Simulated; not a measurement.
# LaAg under changes of volume

One of the cells (26.579 Å³/atom); the others are scaled copies at fixed shape and fractional positions:

```
CELL_PARAMETERS angstrom
3.76000 0.00000 0.00000
0.00000 3.76000 0.00000
0.00000 0.00000 3.76000
ATOMIC_POSITIONS crystal
La 0.50000 0.50000 0.50000
Ag 0.00000 0.00000 0.00000
```

| Property | Result |
| --- | --- |
| Program | unnamed code |
| Functional | PBEsol |
| Potentials or basis | all-electron LAPW, scalar-relativistic |
| Cutoff | 181 eV (chosen from the basis error) |
| Basis error allowed | 0.0005 eV/atom |
| k mesh | 7 × 7 × 7 |
| Occupations | fermi-dirac, width 0.05 eV |
| Spin | no spin polarisation |

```csv
volume (Å³/atom),energy over the lowest point (meV/atom),pressure (GPa)
24.984,14.77,3.6
25.516,5.34,2.1
26.047,0.58,0.8
26.579,0.00,-0.4
27.110,3.16,-1.4
27.642,?,?
28.173,19.18,-3.3
```

Question: What does the run at 27.642 Å³/atom give?

Answer: Energy over the lowest point 9.67 meV/atom; pressure -2.4 GPa.

Worked out: A Birch-Murnaghan fit of order 3 (a polynomial in V^(-2/3)) to the other rows has its minimum at 26.39 Å³/atom with B0 = V·E''(V) = 58 GPa and B' = 4.5. It gives 9.68 meV/atom at 27.642 Å³/atom, against the run's 9.67, and -dE/dV = -2.4 GPa, against -2.4.

Energies are extrapolated to zero smearing.

Run times: 7 timed runs behind this (PBEsol single point; inputs of 2 atoms) needed 2.8 to 3.9 s of wall time each (median 3 s), on 2 threads of Intel Xeon 6975P-C (Granite Rapids). Launch command: `dft run input.yaml --threads 2 --pin off --max-ram 6144MiB --backend cpu --events-out ev --progress --plain --runs-dir out`. The hosts were shared with other jobs. The program was a development build.
